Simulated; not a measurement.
# Na3TiF6, space group Fm-3m: a conversion between chain and input file

With the program's Python interface.

Interactive session:
```pycon
>>> import dft as az
>>> K_SPACING = 0.52
>>> SMEARING = 'Gaussian'
>>> WIDTH_EV = 0.01
>>> TOLERANCE = 1e-05
>>> cell = (
...     az.Lattice.of((0.0, 4.165296, 4.165296), (4.165296, 0.0, 4.165296), (4.165296, 4.165296, 0.0))
...     .atom('Na', (0.25, 0.25, 0.25))
...     .atom('Na', (0.75, 0.75, 0.75))
...     .atom('Na', (0.5, 0.5, 0.5))
...     .atom('Ti', (0.0, 0.0, 0.0))
...     .atom('F', (0.236845, 0.236845, 0.763155))
...     .atom('F', (0.236845, 0.763155, 0.763155))
...     .atom('F', (0.763155, 0.763155, 0.236845))
...     .atom('F', (0.236845, 0.763155, 0.236845))
...     .atom('F', (0.763155, 0.236845, 0.763155))
...     .atom('F', (0.763155, 0.236845, 0.236845))
... )
>>> base = (
...     cell.calculation()
...     .functional(az.Functional.R2SCAN)
...     .basis(56 * az.Ry, density_ratio=6)
...     .accuracy('medium')
...     .kpoints(spacing=K_SPACING)
...     .occupations(SMEARING, width=WIDTH_EV)
...     .hubbard('Ti', 'd', u_eff=5.0)
...     .scf(tolerance=TOLERANCE, lower_state_search='light')
...     .elastic('clamped_ion')
... )
>>> print(base.to_yaml(atoms='all'))
crystal:
  lattice:
    - [0.0, 4.165296, 4.165296]
    - [4.165296, 0.0, 4.165296]
    - [4.165296, 4.165296, 0.0]
  atoms:
    - { symbol: Na, position: [0.25, 0.25, 0.25] }
    - { symbol: Na, position: [0.75, 0.75, 0.75] }
    - { symbol: Na, position: [0.5, 0.5, 0.5] }
    - { symbol: Ti, position: [0.0, 0.0, 0.0] }
    - { symbol: F, position: [0.236845, 0.236845, 0.763155] }
    - { symbol: F, position: [0.236845, 0.763155, 0.763155] }
    - { symbol: F, position: [0.763155, 0.763155, 0.236845] }
    - { symbol: F, position: [0.236845, 0.763155, 0.236845] }
    - { symbol: F, position: [0.763155, 0.236845, 0.763155] }
    - { symbol: F, position: [0.763155, 0.236845, 0.236845] }
accuracy: medium
basis:
  ecutwfc: 761.918814887664
  ecutrho_ratio: 6
kpoints:
  mp_grid:
    kspacing: 0.52
hamiltonian:
  xc: r2scan
  hubbard:
    - { species: Ti, l: d, u_eff: 5.0 }
scf:
  convergence:
    dr2_threshold: 1.0e-05
  lower_state_search: light
  occupations:
    method: gaussian
    width: 0.01
elastic:
  mode: clamped_ion
```

The input is only written out: it wasn't run, and its settings aren't tested. The structure comes from a database and needn't be a stable phase.

The run behind this (10 atoms in its input) took 0.2 s on one thread of AMD EPYC 9R45 (Zen 5). The host was shared, and the program was a development build.
